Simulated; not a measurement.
# YHg: checking dH/dP = V

Computed with an electronic-structure code, DFT PBEsol, scalar-relativistic, plane waves, PAW. Run with 420 eV cutoff, 12×12×12 k-mesh, Gaussian smearing of 0.10 eV, no spin polarisation.

Starting point, cell and atoms relaxed:

```xyz
2
Lattice="3.6660 0.0000 0.0000 0.0000 3.6660 0.0000 0.0000 0.0000 3.6660" Properties=species:S:1:pos:R:3 pbc="T T T"
Y     1.8330    1.8330    1.8330
Hg    0.0000    0.0000    0.0000
```

Cell and atoms were relaxed at each target pressure within the start's symmetry (Pm-3m), at zero temperature; other phases can be more stable under pressure. H = E + PV with P the target; E is the free energy at the smearing used, whose derivative the pressure is, per atom and counted from zero pressure. The mesh named is that at zero pressure; some other pressures ran on another.

Spin–orbit coupling is left out, which can shift energies with elements as heavy as these.

```csv
P (GPa),V (Å³/atom),E − E0 (meV),H − H0 (meV)
0,24.635,0.0,0.0
1,24.310,1.0,152.7
4,23.463,14.0,599.7
12,21.757,96.5,1726.0
25,19.905,304.7,3410.6
50,17.681,810.4,6328.2
90,15.577,1704.0,10454.0
```

Q: Thermodynamics gives dH/dP = V along a relaxed path. Integrate V over P by the trapezoid rule and compare with the computed enthalpies.

A: With 1 eV/Å³ = 160.22 GPa, each step adds the mean volume times ΔP / 160.22:
```
P (GPa)  ∫V dP (meV) H − H0 (meV) difference (meV)
      1        152.7         152.7               0.0
      4        600.0         599.7               0.3
     12       1729.0        1726.0               2.9
     25       3419.2        3410.6               8.6
     50       6351.6        6328.2              23.4
     90      10503.2       10454.0              49.2
```

V(P) curves upward, so the trapezoid rule runs high; integrating a smooth curve through the same points (P as a polynomial of degree 4 in ln V) puts that excess at about 46.2 meV at 90 GPa, against the 49.2 meV found. What is left comes from the shape of V(P) between points this far apart, and from the mesh, the smearing and the stress tolerance.

Q: At 90 GPa, how much of the enthalpy change is stored energy and how much is the PV term?

A: E rises by 1704 meV/atom and PV is 90 × 15.577 / 160.22 = 8750 meV/atom, so PV makes 84 % of ΔH. So between rival structures at high pressure a small difference in volume can outweigh the difference in energy: 1 % of this volume is worth 87.5 meV/atom at this pressure.

Q: What bulk modulus do the lowest pressures give?

A: From the pressures that the runs reached, -1.00 GPa (24.976 Å³) and 1.00 GPa (24.310 Å³), B = −ΔP/Δln V = 2.00 / 0.0270 = 74 GPa, a mean over that range.

Time and hardware: 8 of the runs behind this (inputs of 2 atoms) needed 14 to 28 s of wall time each (median 17 s), on one thread of Arm Neoverse V1 or Arm Neoverse V2. Among them: PBEsol cell relaxation, 17 s. Launch command: `dft run input.yaml --threads 1 --pin off --max-ram 2560MiB --backend cpu --events-out ev --progress --plain --runs-dir out`. The hosts were shared, and the program was a development build.
